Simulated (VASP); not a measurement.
BeNi:

```
Be Ni
1.0
     2.58700    0.00000    0.00000
     0.00000    2.58700    0.00000
     0.00000    0.00000    2.58700
Be Ni
1 1
Cartesian
  0.0000 0.0000 0.0000
  1.2935 1.2935 1.2935
```

The cell comes from a database or a generator and needn't be the stable form of this composition.

```yaml
Program: VASP 6.6.1
Task: relaxation of cell and atoms
Functional: PBE
Potentials_or_basis: VASP PAW PBE potentials, release 64 (Be, Ni)
Cutoff: 600 eV
k_mesh: 16 × 16 × 16
Occupations: gaussian, width 0.1 eV
Spin: no spin polarisation
```

At the start: pressure 5.4 GPa; volume 8.66 Å³/atom.

Q: Where does the relaxation end?

A: Over 3 steps the energy falls by 4.1 meV/atom and the volume is 8.90 Å³/atom (+2.8 %); space group Pm-3m (No. 221, to 0.05 Å).

Step by step:
```
step  energy change (eV)  largest force (eV/Å)  pressure (GPa)  volume (Å³)
   1              0.0000                0.0000            5.42        17.31
   2             -0.0061                0.0000           -2.47        18.06
   3             -0.0081                0.0000            0.02        17.81
```

Final structure:
```
Be Ni
1.0
     2.61127    0.00000    0.00000
     0.00000    2.61127    0.00000
     0.00000    0.00000    2.61127
Be Ni
1 1
Direct
  0.00000 0.00000 0.00000
  0.50000 0.50000 0.50000
```

Cost: the PBE cell relaxation behind this (2 atoms in its input) took 38 s on one MPI rank of Intel Xeon Platinum 8488C (Sapphire Rapids). Launch command: `mpirun -np 1 vasp_std > vasp.out`. The host was shared, so the time is rough.
